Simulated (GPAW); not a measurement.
The system is ScF3.

```xyz
4
Lattice="4.0125 0.0000 0.0000 0.0000 4.0125 0.0000 0.0000 0.0000 4.0125" Properties=species:S:1:pos:R:3 pbc="T T T"
Sc    0.0000    0.0000    0.0000
F     0.0000    0.0000    2.0062
F     0.0000    2.0062    0.0000
F     2.0062    0.0000    0.0000
```

Base run:

- Program: GPAW 26.7.0
- Functional: PBEint
- Potentials or basis: PAW data sets generated in the run's folder for this functional
- Cutoff: 800 eV
- Basis: pw
- k mesh: 6 × 6 × 6
- Occupations: fermi-dirac, width 0.05 eV
- Spin: no spin polarisation

Its results: band gap on the k mesh 6.30 eV, indirect (least direct gap 6.82 eV); pressure 1.3 GPa.

Q: After a change of settings the same cell gave: band gap on the k mesh 6.27 eV, indirect (least direct gap 6.80 eV); pressure 0.2 GPa. Which change was it?
A. functional from PBEint to PBE; potentials or basis from PAW data sets generated in the run's folder for this functional to GPAW PAW data sets (gpaw-data 1.2.1), newer versions
B. functional from PBEint to LDA; potentials or basis from PAW data sets generated in the run's folder for this functional to the program's PAW data sets (release 1.2.1) made for this functional; cutoff from 800 eV to 600 eV
C. functional from PBEint to AM05

A: C.

Run times: 6 timed runs behind this (inputs of 4 atoms) took 24 s to 3.3 min of wall time each (median 75 s), on one thread of various AMD EPYC, Arm Neoverse and Intel Xeon processors. Among them: LDA single point, 24 s; PBE band structure, 61 s; AM05 band structure, 66 s; PBEint band structure, 85 s. Each time covers all that its run computed. The hosts were shared with other jobs.
